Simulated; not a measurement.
## Does relaxation matter for the field gradients of V2O5 with Se replacing O?

Start: a supercell of V2O5 (space group P-1) built from a Materials Project structure (computed, not necessarily an observed phase), with all atoms left at the host's positions.

```xyz
56
Lattice="-3.4076 7.7391 7.1274 5.9609 -5.0586 7.1274 6.6189 5.0586 -7.1274" Properties=species:S:1:pos:R:3 pbc="T T T"
V     2.8973    5.3334    4.0098
V     7.5816   -1.0655    4.0098
V     7.9106    3.9931   -3.1176
V     9.1872    5.3334    4.0098
V     6.2749    2.4057    3.1176
V     1.5906    8.8046    3.1176
V     1.2616    3.7459   10.2450
V    -0.0150    2.4057    3.1176
V     6.1230    5.8782    2.8008
V     4.8463    4.5380   -4.3266
V     4.5173   -0.5206    2.8008
V    -0.1669    5.8782    2.8008
V     3.0493    1.8609    4.3266
V     4.3259    3.2011   11.4540
V     4.6549    8.2597    4.3266
V     9.3392    1.8609    4.3266
O     7.9691    5.8454    2.7982
O     6.6924    4.5052   -4.3292
O     6.3634   -0.5535    2.7982
O     1.6792    5.8454    2.7982
O     1.2032    1.8937    4.3292
O     2.4798    3.2339   11.4566
O     2.8088    8.2925    4.3292
O     7.4931    1.8937    4.3292
Se    4.4828    6.3106    3.8263
O     9.1670   -0.0882    3.8263
O     2.8771   -0.0882    3.8263
O     4.1537    1.2520   10.9537
O     4.6894    1.4285    3.3011
O     0.0052    7.8273    3.3011
O     6.2951    7.8273    3.3011
O     5.0185    6.4871   -3.8263
O     2.2572    5.5237    5.4749
O     6.9414   -0.8752    5.4749
O     7.2704    4.1835   -1.6525
O     8.5471    5.5237    5.4749
O     6.9151    2.2154    1.6525
O     2.2308    8.6142    1.6525
O     1.9018    3.5556    8.7799
O     0.6252    2.2154    1.6525
O     5.6719    5.8809    1.2663
O    10.3561   -0.5180    1.2663
O     4.0662   -0.5180    1.2663
O     5.3429    0.8222    8.3937
O     3.5003    1.8582    5.8611
O    -1.1839    8.2571    5.8611
O     5.1060    8.2571    5.8611
O     3.8293    6.9168   -1.2663
O     3.1966    3.6040    3.7456
O     4.4732    4.9442   10.8730
O     4.8023   10.0029    3.7456
O     9.4865    3.6040    3.7456
O     5.9756    4.1351    3.3818
O     4.6990    2.7948   -3.7456
O     4.3699   -2.2638    3.3818
O    -0.3143    4.1351    3.3818
```

Atom numbers follow the list; atoms alike are taken as one site, whose name carries the number of the first.

Computed with an electronic-structure code: DFT, PBE, plane waves and PAW, scalar-relativistic, 420 eV cutoff, Γ-centred 2×2×2 k-points, Fermi–Dirac smearing 0.01 eV.

The largest force at the start is 18 eV/Å. Relaxing the ions at fixed cell moves them by 1.435 Å at most (atom 25, Se) and 0.391 Å rms.

| site | atom | moved (Å) | first shell before | first shell after | V_zz before (10²¹ V/m²) | η before |
| --- | --- | --- | --- | --- | --- | --- |
| V1 | 1 | 0.497 | 3 O at 1.61–1.79 Å, 1 Se at 1.87 Å | 3 O at 1.58–1.77 Å | -4.74 | 0.89 |
| V2 | 2 | 0.272 | 4 O at 1.61–1.87 Å | 4 O at 1.58–1.84 Å | -4.12 | 0.11 |
| V3 | 3 | 0.398 | 4 O at 1.61–1.87 Å | 4 O at 1.59–1.83 Å | -4.29 | 0.09 |
| V9 | 9 | 0.369 | 4 O at 1.60–2.02 Å, 1 Se at 1.98 Å | 3 O at 1.58–1.83 Å; also 1 O at 2.06 Å | -4.88 | 0.68 |
| V15 | 15 | 0.405 | 4 O at 1.60–1.98 Å, 1 Se at 2.02 Å | 4 O at 1.57–1.98 Å | -3.81 | 0.84 |
| O23 | 23 | 0.198 | 2 V at 1.79–1.85 Å, angle 133° | 2 V at 1.79–1.80 Å, angle 136° | 3.76 | 0.74 |
| Se | 25 | 1.435 | 3 V at 1.87–2.02 Å | 3 V at 2.42–2.61 Å | 7.43 | 0.46 |
| O31 | 31 | 0.419 | 3 V at 1.87–2.02 Å | 3 V at 1.85–2.06 Å | -5.63 | 0.85 |
| O33 | 33 | 0.793 | 1 V at 1.61 Å | 1 V at 1.58 Å | 2.13 | 0.53 |
| O46 | 46 | 0.277 | 1 V at 1.60 Å | 1 V at 1.57 Å | -1.36 | 0.69 |
| O49 | 49 | 0.147 | 2 V at 1.77–1.84 Å, angle 149° | 2 V at 1.75–1.82 Å, angle 140° | -4.54 | 0.66 |
| O51 | 51 | 0.370 | 2 V at 1.77–1.84 Å, angle 149° | 2 V at 1.75–1.85 Å, angle 132° | -4.70 | 0.80 |

Task: What are V_zz and η after the relaxation?

Result: 

```
site  atom  V_zz after  η after  change of V_zz
  V1     1        5.53     0.63               –
  V2     2       -4.77     0.47           -0.65
  V3     3       -3.22     0.83           +1.07
  V9     9       -3.83     0.77               –
 V15    15        4.05     0.69           +7.86
 O23    23       -4.42     0.80               –
  Se    25        7.50     0.63               –
 O31    31       -6.18     0.22           -0.55
 O33    33        2.86     0.76           +0.73
 O46    46        1.54     0.98               –
 O49    49       -3.95     0.72           +0.59
 O51    51        3.21     0.92               –
```

The largest change of V_zz along a kept axis is on V15, from -3.81 to 4.05. In per cent, |V_zz| changes by -25 to +16 on V, -13 to +34 on O (all sites that start above 0.5, bar those whose gradient vanishes or changes sign or whose main axis turns by over 40°). Where |V_zz| stays above 0.1 and the axes keep their order, η moves most on V3, from 0.09 to 0.83. On V2, V15 V_xx and V_yy change places (or their axes turn by over 50°), so the two values of η hide a larger change. V_zz changes sign on V15 (axis turned by 17°). On Se, V9, V1, O51, O23, O46 the largest principal value lies along another axis in the second run, so the two V_zz can't be compared directly. The table leaves out 44 of the 56 sites, with |V_zz| up to 5.61; their tensors move by 2.39 at most along any direction. The statements above cover all sites. The host's own positions weren't relaxed first, so part of the change far from the defect can be the host's relaxation.

The defect repeats with the cell of 56 atoms, so it feels its images: sites between two images don't show the values beside a lone defect, and zeros or small values of η there can come from the images' arrangement. O and V carry a gradient in the pure host already, so the values there aren't the defect's effect alone.
Before: Forces reach 1.4 eV/Å even beyond 5.5 Å from the defect, so the host's positions may themselves be off equilibrium. The neighbours have not yet relaxed around the defect (largest force 18 eV/Å), so the values at and beside it are those of a strained start, not of the defect in a real crystal.

Of two timed runs behind this (inputs of 56 atoms), the shorter took 2.7 min of wall time and the longer 19 min, on 4 threads of Intel Xeon at 2.7 GHz. Launch command: `dft run input.yaml --threads 4 --pin off --max-ram 8192MiB --backend cpu --events-out ev --progress --plain --runs-dir out`. The machines were shared with other jobs. The program was a development build.
